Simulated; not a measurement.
Relaxing K2LiAlF6

Computed with DFT PBE, scalar-relativistic, plane waves, PAW.

The start is a database structure of K2LiAlF6, space group Fm-3m (No. 225).

Input of the last, converged step (default PAW datasets):

```yaml
crystal:
  lattice:
    - [0.0, 3.9903134406, 3.9903134406]
    - [3.9903134406, 0.0, 3.9903134406]
    - [3.9903134406, 3.9903134406, 0.0]
  atoms:
    - { symbol: K, position: [0.25, 0.25, 0.25] }
    - { symbol: K, position: [0.75, 0.75, 0.75] }
    - { symbol: Li, position: [0.5, 0.5, 0.5] }
    - { symbol: Al, position: [0.0, 0.0, 0.0] }
    - { symbol: F, position: [0.768806693, 0.231193307, 0.231193307] }
    - { symbol: F, position: [0.231193307, 0.768806693, 0.231193307] }
    - { symbol: F, position: [0.231193307, 0.768806693, 0.768806693] }
    - { symbol: F, position: [0.768806693, 0.231193307, 0.768806693] }
    - { symbol: F, position: [0.231193307, 0.231193307, 0.768806693] }
    - { symbol: F, position: [0.768806693, 0.768806693, 0.231193307] }
basis:
  ecutwfc: 420
kpoints:
  mp_grid: { grid: [6, 6, 6] }
hamiltonian:
  xc: pbe
scf:
  occupations: { method: gaussian, width: 0.02 }
output:
  forces: true
  stress: true
  eigenvalues: true
relax:
  adjacent_minimum: "off"
  f_tol: 0.01
  max_steps: 80
  cell: { stress_tol: 0.05 }
```

Launched as:

```bash
dft run input.yaml --threads 1 --pin off --max-ram 2560MiB --backend cpu --events-out ev --progress --plain --runs-dir out
```

The run took 16 s on 1 thread of Arm Neoverse V1 (shared host), peak memory 0.41 GiB.

The program printed at the end:

```
SCF converged after 4 iterations
Free energy (F): -8683.289965 eV
Harris-Foulkes:  -8683.289965 eV  (|F-HF|=6.91e-11)
Internal energy: -8683.289965 eV  (E = F + TS)
E sigma→0 (E₀):  -8683.289965 eV
Fermi energy:    5.578008 eV
--- Per-component energies (eV) ---
  E_band       = -463.764913
  E_kinetic    = 1803.953170
  E_local      = -4504.459352  (includes V_loc(G=0)·N_el)
  E_nonlocal   = 440.746287
  E_hartree    = 1630.509909
  E_xc         = -805.272997
  E_vxc        = -993.694962  (∫ρ·V_xc dr)
  E_paw        = -3255.874495  (= ΣΔE_a)
  E_vpaw       = -471.342937  (= ΣTr[D̂ρ^β])
  E_aug_tail   = 0.012450  (compensation charges beyond the density's cutoff)
  E_ewald      = -3992.904937
  E_smearing   =  0.000000  (= −TS)
  E_closure    =  0.000000  (closes the sum)
  Σ components = -8683.289965   (vs F -8683.289965, Δ=0.00e0)
--- Forces (eV/Å), atoms counted from 1 ---
  atom   1  K      0.00000000     0.00000000     0.00000000
  atom   2  K      0.00000000     0.00000000     0.00000000
  atom   3  Li     0.00000000     0.00000000     0.00000000
  atom   4  Al     0.00000000     0.00000000     0.00000000
  atom   5  F      0.00065671     0.00000000     0.00000000
  atom   6  F      0.00000000     0.00065671     0.00000000
  atom   7  F     -0.00065671     0.00000000     0.00000000
  atom   8  F      0.00000000    -0.00065671     0.00000000
  atom   9  F      0.00000000     0.00000000     0.00065671
  atom  10  F      0.00000000     0.00000000    -0.00065671
  max |Σ_I F_I| component: 2.20e-18 eV/Å
--- Stress (GPa, compression-positive) ---
        0.030412       0.000000       0.000000
        0.000000       0.030412       0.000000
        0.000000       0.000000       0.030412
  P = ⅓ Tr σ = 0.0304 GPa (0.304 kbar)
--- Relaxed structure (2 steps of the walk, 2 accepted, 1 SCFs on fresh bases) ---
  F+E_penalty+E_count = -8683.28996518 eV   max|allowed force component| = 6.567e-4 eV/Å   (the final SCF, on the basis selected at the relaxed cell)
  cell:  # Å, volume = 127.1922 Å³
    - [0.000000, 3.991567, 3.991567]
    - [3.991567, 0.000000, 3.991567]
    - [3.991567, 3.991567, 0.000000]
  atoms:
    - { symbol: K, position: [0.25, 0.25, 0.25] }
    - { symbol: K, position: [0.75, 0.75, 0.75] }
    - { symbol: Li, position: [0.5, 0.5, 0.5] }
    - { symbol: Al, position: [0.000000, 0.000000, 0.000000] }
    - { symbol: F, position: [0.768864, 0.231136, 0.231136] }
    - { symbol: F, position: [0.231136, 0.768864, 0.231136] }
    - { symbol: F, position: [0.231136, 0.768864, 0.768864] }
    - { symbol: F, position: [0.768864, 0.231136, 0.768864] }
    - { symbol: F, position: [0.231136, 0.231136, 0.768864] }
    - { symbol: F, position: [0.768864, 0.768864, 0.231136] }
```

Absolute energies hang on the potentials; compare differences alone.

The result has space group Fm-3m (No. 225). K has 12 F at 2.83 Å; around Li lie 6 F at 2.15 Å; Al has 6 F at 1.85 Å; F is coordinated by 1 Al at 1.85 Å and 1 Li at 2.15 Å.

Against the elements it lies at -3.197 eV/atom. Formation energies are uncorrected and refer to the elements' standard structures at the same level (F₂ as a molecule).

Symmetry constrained the relaxation, so the result can be a saddle point.